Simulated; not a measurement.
The system is LaNi2As2.

```
La As Ni
1.0
    -2.05534    2.05534    5.01821
     2.05534   -2.05534    5.01821
     2.05534    2.05534   -5.01821
La As Ni
1 2 2
Direct
  0.00000 0.00000 0.00000
  0.36184 0.36184 0.00000
  0.63816 0.63816 0.00000
  0.75000 0.25000 0.50000
  0.25000 0.75000 0.50000
```

The cell is a database's computed one.

```yaml
Program: an electronic-structure code
Task: relaxation of cell and atoms
Functional: PBEsol
Potentials_or_basis: built-in PAW
Cutoff: "420 eV (not typed: the program's choice for these potentials)"
k_mesh: 9 × 9 × 9
Occupations: fermi-dirac, width 0.05 eV
Spin: collinear spin, ferromagnetic start
Starting_moments: "[0.0, 0.0, 0.0, 1.0, 1.0] μB"
```

At the start: volume 16.96 Å³/atom.

**Question.** Where does the relaxation end?

**Answer.** It ends after 5 steps and the volume is 16.72 Å³/atom (-1.4 %); space group I4/mmm (No. 139, to 0.05 Å); moment 0.00 μB per cell.

Step by step:
```csv
step,energy change (eV),largest force (eV/Å),volume (Å³)
1,0.0000,0.3137,84.80
2,-0.0143,0.0626,83.06
3,-0.0158,0.0295,83.53
4,-0.0159,0.0009,83.59
5,-0.0157,0.0009,83.59
```

Final structure:
```xyz
5
Lattice="-2.0466 2.0466 4.9892 2.0466 -2.0466 4.9892 2.0466 2.0466 -4.9892" Properties=species:S:1:pos:R:3 pbc="T T T"
La    0.0000    0.0000    0.0000
As    0.0000    0.0000    3.6482
As    0.0000    0.0000    6.3302
Ni    0.0000    2.0466    2.4946
Ni    2.0466    0.0000    2.4946
```

Caveat: the plane-wave basis is chosen anew once the cell has moved, so the energies of steps on either side of that aren't comparable; the PAW data sets come from PBE, with cores solved anew for the run's functional, which leaves a small shift of forces and pressure; the starting moments weren't kept.

Run time: the PBEsol cell relaxation behind this (5 atoms in its input) took 1.8 min of wall time on 2 threads of Arm Neoverse V2, with a peak memory of 0.76 GiB. Launch command: `dft run input.yaml --threads 2 --pin off --max-ram 5632MiB --backend cpu --events-out ev --progress --plain --runs-dir out`. The host was shared with other jobs. The program was a development build.
